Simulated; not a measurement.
# AlBO3: the cell at several levels of theory

Cell and atoms of AlBO3, database structure are relaxed in turn with PBE, r2SCAN and PBEsol.

The runs shown are made with an electronic-structure code. PAW datasets, plane waves, zero pressure. Calculated at 0 K for a non-magnetic cell.

## Step 1: The structure to begin with

Space group R-3c (No. 167), trigonal; conventional cell a = 4.505 Å, c = 13.903 Å, 8.15 Å³ an atom. Near Al stand 6 O at 1.94 Å; near B stand 3 O at 1.39 Å; near O stand 1 B at 1.39 Å and 2 Al at 1.94 Å.

Structure file:

```xyz
10
Lattice="2.2527 1.3006 4.6343 -2.2527 1.3006 4.6343 0.0000 -2.6012 4.6343" Properties=species:S:1:pos:R:3 pbc="T T T"
Al    0.0000    0.0000    6.9515
Al    0.0000    0.0000    0.0000
B     0.0000    0.0000   10.4272
B     0.0000    0.0000    3.4757
O     0.6936    1.3998    5.7929
O     0.8655   -1.3006    5.7929
O     1.5591    0.0992    8.1100
O    -0.6936   -1.3998    8.1100
O    -0.8655    1.3006    8.1100
O    -1.5591   -0.0992    5.7929
```

## Step 2: Relaxation with PBE

File input.yaml:

```yaml
crystal:
  lattice:
    - [2.2527388923, 1.3006194059, 4.6343052851]
    - [-2.2527388923, 1.3006194059, 4.6343052851]
    - [0.0, -2.6012388118, 4.6343052851]
  atoms:
    - { symbol: Al, position: [0.5, 0.5, 0.5] }
    - { symbol: Al, position: [0.0, 0.0, 0.0] }
    - { symbol: B, position: [0.75, 0.75, 0.75] }
    - { symbol: B, position: [0.25, 0.25, 0.25] }
    - { symbol: O, position: [0.75, 0.442096, 0.057904] }
    - { symbol: O, position: [0.442096, 0.057904, 0.75] }
    - { symbol: O, position: [0.942096, 0.25, 0.557904] }
    - { symbol: O, position: [0.25, 0.557904, 0.942096] }
    - { symbol: O, position: [0.557904, 0.942096, 0.25] }
    - { symbol: O, position: [0.057904, 0.75, 0.442096] }
kpoints:
  mp_grid: { grid: [6, 6, 6] }
hamiltonian:
  xc: pbe
scf:
  occupations: { method: fermi_dirac, width: 0.02 }
relax:
  f_tol: 0.005
  cell: {}
```

Started as:

```
$ dft run input.yaml --threads 4 --pin off --max-ram 6451MiB --backend cpu --events-out ev --progress --plain --runs-dir out
```

What it wrote, shortened:

```text
Warning: RAYON_NUM_THREADS=4 ignored (pool sized by the plan → 4); use --threads N
[...]
Pseudopotentials: kind: paw
Pseudopotential: Al, paw, valence charge 3, recommended cutoff 420 eV (normal), Al.paw
Pseudopotential: B, paw, valence charge 3, recommended cutoff 420 eV (normal), B.paw
Pseudopotential: O, paw, valence charge 6, recommended cutoff 420 eV (normal), O.paw
Functional definition: PBE
[...]
Crystal: 10 atoms, lattice volume = 81.470 Å³
Basis set: ecut = 420 eV, 1605 PW (Γ), exchange–correlation on 72×72×72 points (8 copies of the dense FFT grid, shifted against one another)
Bands: 34, of which v1, the nominal top of the filled ones, is band 24 counted from 1 (23 counted from 0)
Symmetry: 12 space group operations
[...]
    - [-5.108593547260318e-34, -2.6010602338879396, 4.640386456873451]
  atoms:
    - { symbol: Al, position: [0.5, 0.5, 0.5] }
    - { symbol: Al, position: [-1.845941612446657e-21, 1.0926559809569511e-22, 1.736676014350962e-21] }
    - { symbol: B, position: [0.7500000000000001, 0.7500000000000001, 0.7500000000000001] }
    - { symbol: B, position: [0.25, 0.25, 0.25] }
    - { symbol: O, position: [0.7500000000000001, 0.44230931227403647, 0.05769068772596364] }
    - { symbol: O, position: [0.44230931227403636, 0.057690687725963696, 0.75] }
    - { symbol: O, position: [0.9423093122740366, 0.2500000000000001, 0.5576906877259638] }
    - { symbol: O, position: [0.2500000000000001, 0.5576906877259638, 0.9423093122740367] }
    - { symbol: O, position: [0.5576906877259638, 0.9423093122740366, 0.25000000000000006] }
    - { symbol: O, position: [0.057690687725963585, 0.75, 0.44230931227403636] }
```

Run time: 34 s. Hardware: 4 threads of Intel Xeon at 2.50GHz (Skylake/Cascade Lake), shared host; peak memory 0.46 GiB.

The path of the relaxation:

```tsv
step	energy change (meV/atom)	largest force (eV/Å)	pressure (GPa)	volume (Å³/atom)
1	0.0	0.0537	0.02	8.147
2	0.0	0.0263	0.03	8.152
3	0.0	0.0027	0.02	8.155
4	0.0	0.0028	0.03	8.155
5	0.0	0.0000	0.00	8.157
6	0.0	0.0000	0.00	8.157
```

Step 4 solves the same cell on a plane-wave basis chosen anew, so the energy can jump there without a move.

The table lists every geometry solved, with passes on a fresh basis, whose energies don't compare exactly with the rows above.

|  | before | after | change |
| --- | --- | --- | --- |
| a (Å) | 4.505 | 4.505 | -0.01 % |
| c (Å) | 13.903 | 13.921 | +0.13 % |
| volume (Å³/atom) | 8.147 | 8.157 | +0.12 % |
| shortest distance (Å) | 1.387 | 1.386 | -0.08 % |
| space group | R-3c | R-3c | same |

## Step 3: r2SCAN: cell and atoms

Start: the result of step 2.

File input.yaml:

```yaml
crystal:
  lattice:
    - [2.2525842393, 1.3005301169, 4.6403864569]
    - [-2.2525842393, 1.3005301169, 4.6403864569]
    - [0.0, -2.6010602339, 4.6403864569]
  atoms:
    - { symbol: Al, position: [0.5, 0.5, 0.5] }
    - { symbol: Al, position: [0.0, 0.0, 0.0] }
    - { symbol: B, position: [0.75, 0.75, 0.75] }
    - { symbol: B, position: [0.25, 0.25, 0.25] }
    - { symbol: O, position: [0.75, 0.4423093123, 0.0576906877] }
    - { symbol: O, position: [0.4423093123, 0.0576906877, 0.75] }
    - { symbol: O, position: [0.9423093123, 0.25, 0.5576906877] }
    - { symbol: O, position: [0.25, 0.5576906877, 0.9423093123] }
    - { symbol: O, position: [0.5576906877, 0.9423093123, 0.25] }
    - { symbol: O, position: [0.0576906877, 0.75, 0.4423093123] }
kpoints:
  mp_grid: { grid: [6, 6, 6] }
hamiltonian:
  xc: r2scan
scf:
  occupations: { method: fermi_dirac, width: 0.02 }
relax:
  f_tol: 0.005
  cell: {}
```

Started as:

```
$ dft run input.yaml --threads 4 --pin off --max-ram 6451MiB --backend cpu --events-out ev --progress --plain --runs-dir out
```

What it wrote:

```text
Warning: RAYON_NUM_THREADS=4 ignored (pool sized by the plan → 4); use --threads N
Engine: dft, x86_64-unknown-linux-gnu
Pseudopotentials: kind: paw
Pseudopotential: Al, paw, valence charge 3, recommended cutoff 500 eV (meta_gga), Al.paw
Pseudopotential: B, paw, valence charge 3, recommended cutoff 500 eV (meta_gga), B.paw
Pseudopotential: O, paw, valence charge 6, recommended cutoff 500 eV (meta_gga), O.paw
Functional definition: r2SCAN
  parameter k0 = 0.174
  parameter k1 = 0.065
  parameter a1 = 4.9479
  exchange = r2scan_x(k0 = k0, k1 = k1, a1 = a1)
  correlation = r2scan_c
Crystal: 10 atoms, lattice volume = 81.566 Å³
Basis set: ecut = 500 eV, 2069 PW (Γ), exchange–correlation on 160×160×160 points (64 copies of the dense FFT grid, shifted against one another)
Bands: 34, of which v1, the nominal top of the filled ones, is band 24 counted from 1 (23 counted from 0)
Symmetry: 12 space group operations
Space group: R-3c (ITA 167), of the structure as read, at distance tolerance 4.3e-5 Å
k-points: 32 of 216
Non-local potential: Al, projectors of the file, l = 0: 2, l = 1: 2, l = 2: 1
Non-local potential: B, projectors of the file, l = 0: 2, l = 1: 2, l = 2: 1
Non-local potential: O, projectors of the file, l = 0: 2, l = 1: 2, l = 2: 1
PAW form: soft (Blöchl's): semilocal exchange-correlation on the pseudo side does not see the compensation charge
PAW frozen core: Al, regenerated for the run's functional (the file was generated under x = pbe(κ = 0.804, μ = 0.2195149727645171), c = pbe(β = 0.06672455060314922))
PAW frozen core: B, regenerated for the run's functional (the file was generated under x = pbe(κ = 0.804, μ = 0.2195149727645171), c = pbe(β = 0.06672455060314922))
PAW frozen core: O, regenerated for the run's functional (the file was generated under x = pbe(κ = 0.804, μ = 0.2195149727645171), c = pbe(β = 0.06672455060314922))
PAW one-centre angular grid: Al, 302 points (default); XC on 160 Gauss nodes
PAW one-centre angular grid: B, 302 points (default); XC on 160 Gauss nodes
PAW one-centre angular grid: O, 302 points (default); XC on 160 Gauss nodes
Initial density: superposition of atomic densities (neutral atoms: chi_scale 0, normalization atom), corrected by the library's trained network
Initial wavefunctions: pseudopotential atomic-orbital guess
Functional: x = r2scan, c = r2scan; τ floored in thin density (d = 2e-4 eV/Å³)
SCF iter   1: F=—  HF=-4818.987904 eV  |F-HF|=—  |Δ(HF+E_count)|=         —  Δρ=1.06e-2  dr2=8.46e-2  dr2_τ=9.28e-1  ethr=1.77e-3  ⟨swp⟩=7.2  Hψ=5497  notcnv=0  defer=8
preconditioner: auto → Resta (q_TF=auto, 2.498 Å⁻¹)  ε∞=3.2  [insulator: Δε(μ)=6.853 eV  Ē_g=19.028 eV  σ=0.020 eV  W_gap=1.00  n_scr=20 (ndim 8)  ℏωp=28.5 eV  f_vac=0.000  D(μ)=0.00/eV (n_scr^D=0)  ε∞_Penn≈3.2]
SCF iter   2: F=—  HF=-4819.344926 eV  |F-HF|=—  |Δ(HF+E_count)|=   3.57e-1  Δρ=6.15e-3  dr2=1.97e-2  dr2_τ=1.84e-3  ethr=1.76e-4  ⟨swp⟩=3.0  Hψ=2466  notcnv=0  defer=125
SCF iter   3: F=—  HF=-4819.342453 eV  |F-HF|=—  |Δ(HF+E_count)|=   2.47e-3  Δρ=1.06e-3  dr2=4.50e-4  dr2_τ=1.21e-4  ethr=4.10e-5  ⟨swp⟩=2.0  Hψ=1641  notcnv=0  defer=93
automatic band count: iteration 3 solves 33 bands in place of 34: the levels show a gap, and the empty bands left out lie too high to hold charge; the band table lists the bands solved (type scf.n_extra_bands for more)
SCF iter   4: F=—  HF=-4819.342502 eV  |F-HF|=—  |Δ(HF+E_count)|=   4.90e-5  Δρ=2.10e-4  dr2=2.76e-5  dr2_τ=2.29e-6  ethr=9.38e-7  ⟨swp⟩=2.8  Hψ=1756  notcnv=0  defer=93
SCF iter   5: F=—  HF=-4819.342507 eV  |F-HF|=—  |Δ(HF+E_count)|=   5.31e-6  Δρ=6.07e-5  dr2=2.17e-6  dr2_τ=1.67e-7  ethr=5.75e-8  ⟨swp⟩=2.0  Hψ=1647  notcnv=0  defer=93
SCF iter   6: F=-4819.342507 eV  HF=-4819.342507 eV  |F-HF|=1.92e-8  |Δ(HF+E_count)|=   1.27e-7  Δρ=8.93e-6  dr2=2.69e-8  dr2_τ=7.53e-9  ethr=2.08e-10  ⟨swp⟩=3.0  Hψ=4195  notcnv=0
SCF 1 converged in 6 iterations: F = -4819.342507 eV  dr2 = 2.69e-8
relax step   1: F+E_penalty+E_count = -4819.34250677 eV  Δ(F+E_penalty+E_count) = +0.000e0 eV  max|allowed force component| = 1.426e-1 eV/Å  Δτ_max = 0.0000 Å  P = -6.873 GPa  Ω = 81.566 Å³  (6 SCF iters, dr2 threshold 1.00e-7 eV, accepted)
Crystal: 10 atoms, lattice volume = 80.231 Å³
Basis set: ecut = 500 eV, 1997 PW (Γ), exchange–correlation on 160×160×160 points (64 copies of the dense FFT grid, shifted against one another)
Initial density: handed on by an earlier stage of this run
Initial wavefunctions: those handed on with the density
iter 1 solved again at ethr=1.41e-5 eV; its pass at ethr=3.10e-3 eV (dr2=6.77e-3 eV) is discarded
SCF iter   1: F=—  HF=-4819.378400 eV  |F-HF|=—  |Δ(HF+E_count)|=         —  Δρ=3.15e-3  dr2=6.92e-3  dr2_τ=1.16e-2  ethr=1.41e-5  ⟨swp⟩=1.8  Hψ=4820  notcnv=0
automatic band count: iteration 1 solves 29 bands in place of 34: the levels show a gap, and the empty bands left out lie too high to hold charge; the band table lists the bands solved (type scf.n_extra_bands for more)
preconditioner: auto → Resta (q_TF=auto, 2.504 Å⁻¹)  ε∞=3.8  [insulator: Δε(μ)=6.856 eV  Ē_g=17.227 eV  σ=0.020 eV  W_gap=1.00  n_scr=20 (ndim 8)  ℏωp=28.7 eV  f_vac=0.000  D(μ)=0.00/eV (n_scr^D=0)  ε∞_Penn≈3.8]
SCF iter   2: F=—  HF=-4819.382922 eV  |F-HF|=—  |Δ(HF+E_count)|=   4.52e-3  Δρ=1.15e-3  dr2=9.89e-4  dr2_τ=1.15e-4  ethr=1.41e-5  ⟨swp⟩=2.0  Hψ=1786  notcnv=0
SCF iter   3: F=—  HF=-4819.382899 eV  |F-HF|=—  |Δ(HF+E_count)|=   2.24e-5  Δρ=4.31e-4  dr2=1.21e-4  dr2_τ=7.28e-6  ethr=2.06e-6  ⟨swp⟩=2.0  Hψ=1675  notcnv=0
SCF iter   4: F=—  HF=-4819.382904 eV  |F-HF|=—  |Δ(HF+E_count)|=   4.60e-6  Δρ=5.66e-5  dr2=2.91e-6  dr2_τ=2.01e-7  ethr=2.52e-7  ⟨swp⟩=2.0  Hψ=1696  notcnv=0
SCF iter   5: F=-4819.382904 eV  HF=-4819.382904 eV  |F-HF|=6.08e-9  |Δ(HF+E_count)|=   3.03e-7  Δρ=9.10e-6  dr2=4.31e-8  dr2_τ=4.36e-9  ethr=2.08e-9  ⟨swp⟩=4.0  Hψ=3180  notcnv=0
SCF 2 converged in 5 iterations: F = -4819.382904 eV  dr2 = 4.31e-8
relax step   2: F+E_penalty+E_count = -4819.38290403 eV  Δ(F+E_penalty+E_count) = -4.040e-2 eV  max|allowed force component| = 6.428e-3 eV/Å  Δτ_max = 0.0001 Å  P = -3.181 GPa  Ω = 80.231 Å³  energy of the carried Pulay correction = +7.454e-4 eV  (5 SCF iters, dr2 threshold 1.00e-6 eV, accepted)
Crystal: 10 atoms, lattice volume = 79.083 Å³
iter 1 solved again at ethr=1.17e-5 eV; its pass at ethr=3.10e-3 eV (dr2=5.60e-3 eV) is discarded
SCF iter   1: F=—  HF=-4819.391689 eV  |F-HF|=—  |Δ(HF+E_count)|=         —  Δρ=2.92e-3  dr2=5.58e-3  dr2_τ=1.28e-2  ethr=1.17e-5  ⟨swp⟩=1.8  Hψ=4765  notcnv=0
automatic band count: iteration 1 solves 28 bands in place of 34: the levels show a gap, and the empty bands left out lie too high to hold charge; the band table lists the bands solved (type scf.n_extra_bands for more)
preconditioner: auto → Resta (q_TF=auto, 2.510 Å⁻¹)  ε∞=3.9  [insulator: Δε(μ)=6.906 eV  Ē_g=16.873 eV  σ=0.020 eV  W_gap=1.00  n_scr=20 (ndim 8)  ℏωp=28.9 eV  f_vac=0.000  D(μ)=0.00/eV (n_scr^D=0)  ε∞_Penn≈3.9]
SCF iter   2: F=—  HF=-4819.394550 eV  |F-HF|=—  |Δ(HF+E_count)|=   2.86e-3  Δρ=1.11e-3  dr2=7.79e-4  dr2_τ=9.98e-5  ethr=1.16e-5  ⟨swp⟩=2.0  Hψ=1729  notcnv=0
SCF iter   3: F=—  HF=-4819.394512 eV  |F-HF|=—  |Δ(HF+E_count)|=   3.77e-5  Δρ=4.18e-4  dr2=1.08e-4  dr2_τ=6.07e-6  ethr=1.62e-6  ⟨swp⟩=2.0  Hψ=1623  notcnv=0
SCF iter   4: F=—  HF=-4819.394508 eV  |F-HF|=—  |Δ(HF+E_count)|=   3.65e-6  Δρ=5.12e-5  dr2=2.03e-6  dr2_τ=1.39e-7  ethr=2.25e-7  ⟨swp⟩=2.0  Hψ=1664  notcnv=0
SCF iter   5: F=-4819.394509 eV  HF=-4819.394509 eV  |F-HF|=1.09e-8  |Δ(HF+E_count)|=   2.84e-7  Δρ=9.46e-6  dr2=4.87e-8  dr2_τ=9.48e-9  ethr=2.08e-9  ⟨swp⟩=4.0  Hψ=3146  notcnv=0
SCF 3 converged in 5 iterations: F = -4819.394509 eV  dr2 = 4.87e-8
relax step   3: F+E_penalty+E_count = -4819.39450860 eV  Δ(F+E_penalty+E_count) = -1.160e-2 eV  max|allowed force component| = 1.283e-2 eV/Å  Δτ_max = 0.0041 Å  P = +0.273 GPa  Ω = 79.083 Å³  energy of the carried Pulay correction = +1.396e-3 eV  (5 SCF iters, dr2 threshold 1.00e-6 eV, accepted)
Crystal: 10 atoms, lattice volume = 79.114 Å³
iter 1 solved again at ethr=8.02e-8 eV; its pass at ethr=3.10e-3 eV (dr2=3.85e-5 eV) is discarded
SCF iter   1: F=—  HF=-4819.394658 eV  |F-HF|=—  |Δ(HF+E_count)|=         —  Δρ=3.30e-4  dr2=4.53e-5  dr2_τ=2.01e-4  ethr=8.02e-8  ⟨swp⟩=3.2  Hψ=5262  notcnv=0
automatic band count: iteration 1 solves 28 bands in place of 34: the levels show a gap, and the empty bands left out lie too high to hold charge; the band table lists the bands solved (type scf.n_extra_bands for more)
preconditioner: auto → Resta (q_TF=auto, 2.510 Å⁻¹)  ε∞=3.9  [insulator: Δε(μ)=6.871 eV  Ē_g=16.843 eV  σ=0.020 eV  W_gap=1.00  n_scr=20 (ndim 8)  ℏωp=28.9 eV  f_vac=0.000  D(μ)=0.00/eV (n_scr^D=0)  ε∞_Penn≈3.9]
SCF iter   2: F=—  HF=-4819.394723 eV  |F-HF|=—  |Δ(HF+E_count)|=   6.52e-5  Δρ=1.82e-4  dr2=1.22e-5  dr2_τ=6.67e-7  ethr=8.02e-8  ⟨swp⟩=2.0  Hψ=1664  notcnv=0
SCF iter   3: F=—  HF=-4819.394722 eV  |F-HF|=—  |Δ(HF+E_count)|=   1.37e-6  Δρ=3.59e-5  dr2=8.47e-7  dr2_τ=1.71e-7  ethr=2.55e-8  ⟨swp⟩=2.0  Hψ=1661  notcnv=0
SCF iter   4: F=-4819.394722 eV  HF=-4819.394722 eV  |F-HF|=4.54e-8  |Δ(HF+E_count)|=   1.41e-7  Δρ=1.39e-5  dr2=5.93e-8  dr2_τ=5.70e-9  ethr=1.42e-9  ⟨swp⟩=4.0  Hψ=3135  notcnv=0
SCF 4 converged in 4 iterations: F = -4819.394722 eV  dr2 = 5.93e-8
relax step   4: F+E_penalty+E_count = -4819.39472193 eV  Δ(F+E_penalty+E_count) = -2.133e-4 eV  max|allowed force component| = 8.937e-5 eV/Å  Δτ_max = 0.0006 Å  P = +0.017 GPa  Ω = 79.114 Å³  energy of the carried Pulay correction = +1.378e-3 eV  (4 SCF iters, dr2 threshold 6.81e-7 eV, accepted)
Crystal: 10 atoms, lattice volume = 79.131 Å³
iter 1 solved again at ethr=2.76e-9 eV; its pass at ethr=3.10e-3 eV (dr2=1.33e-6 eV) is discarded
SCF iter   1: F=—  HF=-4819.394723 eV  |F-HF|=—  |Δ(HF+E_count)|=         —  Δρ=6.80e-5  dr2=1.54e-6  dr2_τ=1.03e-5  ethr=2.76e-9  ⟨swp⟩=3.1  Hψ=5205  notcnv=0
automatic band count: iteration 1 solves 28 bands in place of 34: the levels show a gap, and the empty bands left out lie too high to hold charge; the band table lists the bands solved (type scf.n_extra_bands for more)
preconditioner: auto → Resta (q_TF=auto, 2.510 Å⁻¹)  ε∞=3.9  [insulator: Δε(μ)=6.874 eV  Ē_g=16.843 eV  σ=0.020 eV  W_gap=1.00  n_scr=20 (ndim 8)  ℏωp=28.9 eV  f_vac=0.000  D(μ)=0.00/eV (n_scr^D=0)  ε∞_Penn≈3.9]
SCF iter   2: F=—  HF=-4819.394729 eV  |F-HF|=—  |Δ(HF+E_count)|=   5.58e-6  Δρ=4.07e-5  dr2=5.39e-7  dr2_τ=2.75e-8  ethr=2.76e-9  ⟨swp⟩=2.0  Hψ=1664  notcnv=0
SCF iter   3: F=-4819.394729 eV  HF=-4819.394729 eV  |F-HF|=1.05e-8  |Δ(HF+E_count)|=   2.40e-8  Δρ=5.75e-6  dr2=1.15e-8  dr2_τ=4.21e-9  ethr=8.78e-11  ⟨swp⟩=3.0  Hψ=3988  notcnv=0
SCF 5 converged in 3 iterations: F = -4819.394729 eV  dr2 = 1.15e-8
relax step   5: F+E_penalty+E_count = -4819.39472857 eV  Δ(F+E_penalty+E_count) = -6.639e-6 eV  max|allowed force component| = 3.416e-4 eV/Å  Δτ_max = 0.0001 Å  P = -0.002 GPa  Ω = 79.131 Å³  energy of the carried Pulay correction = +1.369e-3 eV  (3 SCF iters, dr2 threshold 4.21e-8 eV, accepted)
Initial wavefunctions: pseudopotential atomic-orbital guess (no wavefunctions were taken with the density)
iter 1 solved again at ethr=4.41e-8 eV; its pass at ethr=3.10e-3 eV (dr2=2.12e-5 eV) is discarded
SCF iter   1: F=—  HF=-4819.393176 eV  |F-HF|=—  |Δ(HF+E_count)|=         —  Δρ=1.05e-4  dr2=8.28e-7  dr2_τ=3.40e-6  ethr=4.41e-8  ⟨swp⟩=3.6  Hψ=8903  notcnv=0
preconditioner: auto → Resta (q_TF=auto, 2.510 Å⁻¹)  ε∞=3.2  [insulator: Δε(μ)=6.874 eV  Ē_g=19.302 eV  σ=0.020 eV  W_gap=1.00  n_scr=20 (ndim 8)  ℏωp=28.9 eV  f_vac=0.000  D(μ)=0.00/eV (n_scr^D=0)  ε∞_Penn≈3.2]
SCF iter   2: F=—  HF=-4819.393178 eV  |F-HF|=—  |Δ(HF+E_count)|=   1.89e-6  Δρ=5.47e-5  dr2=2.36e-7  dr2_τ=2.87e-7  ethr=1.73e-9  ⟨swp⟩=2.3  Hψ=1863  notcnv=0
SCF iter   3: F=—  HF=-4819.393178 eV  |F-HF|=—  |Δ(HF+E_count)|=   4.77e-7  Δρ=6.71e-6  dr2=1.78e-8  dr2_τ=4.64e-9  ethr=4.91e-10  ⟨swp⟩=2.5  Hψ=1950  notcnv=0
SCF iter   4: F=—  HF=-4819.393178 eV  |F-HF|=—  |Δ(HF+E_count)|=   3.38e-9  Δρ=9.53e-7  dr2=4.41e-10  dr2_τ=5.24e-11  ethr=3.71e-11  ⟨swp⟩=2.0  Hψ=1649  notcnv=0
SCF iter   5: F=-4819.393178 eV  HF=-4819.393178 eV  |F-HF|=1.64e-11  |Δ(HF+E_count)|=  2.67e-10  Δρ=3.10e-7  dr2=4.14e-11  dr2_τ=6.70e-12  ethr=1.00e-12  ⟨swp⟩=4.8  Hψ=3542  notcnv=0
SCF 6 converged in 5 iterations: F = -4819.393178 eV  dr2 = 4.14e-11
relax step   6: F+E_penalty+E_count = -4819.39317797 eV  Δ(F+E_penalty+E_count) = +1.551e-3 eV  max|allowed force component| = 6.035e-4 eV/Å  Δτ_max = 0.0000 Å  P = +0.021 GPa  Ω = 79.131 Å³  stress off target by 2.40e-2 GPa  SCF on the basis re-selected at this cell (its energy is not comparable with the rows above)  (5 SCF iters)
basis re-selected at this cell: Δ(F+E_penalty+E_count) = +1.551e-3 eV, ΔP = +0.024 GPa vs the last step (what re-selecting the basis moved, of the pressure what is left beyond the Pulay correction that the steps carried, after the strain that the cell walked since its last selection, with what the two solves' SCF thresholds leave and, on support functions, any second-order correction that the steps lacked; it is no measure of the basis error at this ecutwfc). This SCF's stress stands 2.40e-2 GPa from its target on what of the cell is left free (relax.cell.stress_tol is 5.00e-2 GPa) and its largest allowed force component is 6.04e-4 eV/Å (relax.f_tol is 5.00e-3 eV/Å): within both
SCF converged after 5 iterations
Free energy (F): -4819.393178 eV
Harris-Foulkes:  -4819.393178 eV  (|F-HF|=1.64e-11)
Internal energy: -4819.393178 eV  (E = F + TS)
E sigma→0 (E₀):  -4819.393178 eV
Fermi energy:    10.344242 eV
--- Per-component energies (eV) ---
  E_band       = -32.017892
  E_kinetic    = 1230.457682
  E_local      = -2082.077116  (includes V_loc(G=0)·N_el)
  E_nonlocal   = 325.162787
  E_hartree    = 737.721619
  E_xc         = -582.630103
  E_vxc        = -788.215352  (∫ρ·V_xc dr)
  E_paw        = -2071.620430  (= ΣΔE_a)
  E_vpaw       = -241.092264  (= ΣTr[D̂ρ^β])
  E_aug_tail   = 0.006575  (compensation charges beyond the density's cutoff)
  E_vtau       = 48.296271  (kinetic-family band-sum trace: ∫τ·v_τ [+ j·A + Jᵃ·Aᵃ] dr)
  E_ewald      = -2376.065446
  E_core_change = -0.348746  (= ΣΔE_core)
  E_smearing   = -0.000000  (= −TS)
  E_closure    = 0.000000  (closes the sum)
  Σ components = -4819.393178   (vs F -4819.393178, Δ=0.00e0)
--- Forces (eV/Å), atoms counted from 1 ---
  atom   1  Al     0.00000000     0.00000000     0.00000000
  atom   2  Al     0.00000000     0.00000000     0.00000000
  atom   3  B      0.00000000     0.00000000    -0.00000000
  atom   4  B     -0.00000000    -0.00000000     0.00000000
  atom   5  O      0.00030177    -0.00052267    -0.00000000
  atom   6  O     -0.00060353    -0.00000000     0.00000000
  atom   7  O     -0.00030177    -0.00052267    -0.00000000
  atom   8  O     -0.00030177     0.00052267     0.00000000
  atom   9  O      0.00060353     0.00000000    -0.00000000
  atom  10  O      0.00030177     0.00052267     0.00000000
  max |Σ_I F_I| component: 5.85e-18 eV/Å
--- Stress (GPa, compression-positive) ---
        0.024012      -0.000000      -0.000000
       -0.000000       0.024012       0.000000
       -0.000000       0.000000       0.016419
  P = ⅓ Tr σ = 0.0215 GPa (0.215 kbar)
--- Relaxed structure (5 steps of the walk, 5 accepted, 1 SCFs on fresh bases) ---
  F+E_penalty+E_count = -4819.39317797 eV   max|allowed force component| = 6.035e-4 eV/Å   (the final SCF, on the basis selected at the relaxed cell)
  cell:  # Å, volume = 79.1312 Å³
    - [2.2323489434491126, 1.2888472634090582, 4.583877690710958]
    - [-2.2323489434491126, 1.2888472634090582, 4.583877690710958]
    - [1.4150168367189767e-34, -2.5776945268675076, 4.58387769069707]
  atoms:
    - { symbol: Al, position: [0.5000000000000001, 0.5000000000000001, 0.5000000000000001] }
    - { symbol: Al, position: [2.9990892087412203e-21, 3.600732730862031e-21, -6.599821939598731e-21] }
    - { symbol: B, position: [0.75, 0.75, 0.75] }
    - { symbol: B, position: [0.25000000000000006, 0.25000000000000006, 0.25000000000000006] }
    - { symbol: O, position: [0.7500000000000002, 0.4414949823831176, 0.05850501761688259] }
    - { symbol: O, position: [0.4414949823831175, 0.05850501761688265, 0.7500000000000001] }
    - { symbol: O, position: [0.9414949823831178, 0.2500000000000001, 0.5585050176168828] }
    - { symbol: O, position: [0.25, 0.5585050176168824, 0.9414949823831174] }
    - { symbol: O, position: [0.5585050176168826, 0.9414949823831177, 0.24999999999999994] }
    - { symbol: O, position: [0.058505017616882427, 0.75, 0.4414949823831174] }
```

Wall time 55 s (4 threads of Intel Xeon at 2.50GHz (Skylake/Cascade Lake), shared host); peak memory 0.75 GiB.

The path of the relaxation:

```tsv
step	energy change (meV/atom)	largest force (eV/Å)	pressure (GPa)	volume (Å³/atom)
1	0.0	0.1426	-6.87	8.157
2	-4.0	0.0064	-3.18	8.023
3	-5.2	0.0128	0.27	7.908
4	-5.2	0.0001	0.02	7.911
5	-5.2	0.0003	0.00	7.913
6	-5.1	0.0006	0.02	7.913
```

Step 6 solves the same cell on a plane-wave basis chosen anew, so the energy can jump there without a move.

The table lists every geometry solved, with passes on a fresh basis, whose energies don't compare exactly with the rows above.

|  | before | after | change |
| --- | --- | --- | --- |
| a (Å) | 4.505 | 4.465 | -0.90 % |
| c (Å) | 13.921 | 13.752 | -1.22 % |
| volume (Å³/atom) | 8.157 | 7.913 | -2.98 % |
| shortest distance (Å) | 1.386 | 1.377 | -0.64 % |
| space group | R-3c | R-3c | same |

(Part 1 of 2 ends here.)
